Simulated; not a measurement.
The system is LuSi2Rh2.

```
Lu Rh Si
1.0
    -2.00250    2.00250    4.91500
     2.00250   -2.00250    4.91500
     2.00250    2.00250   -4.91500
Lu Rh Si
1 2 2
Direct
  0.00000 0.00000 0.00000
  0.25000 0.75000 0.50000
  0.75000 0.25000 0.50000
  0.63800 0.63800 0.00000
  0.36200 0.36200 0.00000
```

Base run:

* Program: an electronic-structure code
* Functional: r2SCAN
* Potentials or basis: built-in PAW
* Cutoff: 500 eV
* Density cutoff: 2000 eV
* k mesh: 7 × 7 × 7
* Occupations: fermi-dirac, width 0.05 eV
* Spin: spin-orbit coupling, no magnetisation

Its results: band gap on the k mesh none (metal or under the smearing width); pressure 8.5 GPa; largest force 3.321 eV/Å.

**Question.** The run is repeated on the same cell with these changes: functional from r2SCAN to LDA; cutoff from 500 eV to 420 eV; density cutoff from 2000 eV to 1680 eV. What comes out?

**Answer.** Band gap on the k mesh none (metal or under the smearing width); pressure 1.9 GPa; largest force 2.991 eV/Å.

Caveats: the PAW data sets come from PBE, with cores solved anew for the run's functional, which leaves a small shift of forces and pressure; forces of over 1 eV/Å show positions far from the minimum, so gaps and moduli don't describe the material at rest.

Not every run made on this cell is shown here.

Wall times with 5 atoms in the input: LDA band structure with spin-orbit coupling, 73 s on 2 threads of AMD EPYC 9R45 (Zen 5); r2SCAN band structure with spin-orbit coupling, 2.2 min on 2 threads of Intel Xeon 6975P-C (Granite Rapids). Each time covers all that its run computed. The hosts were shared with other jobs. The program was a development build.
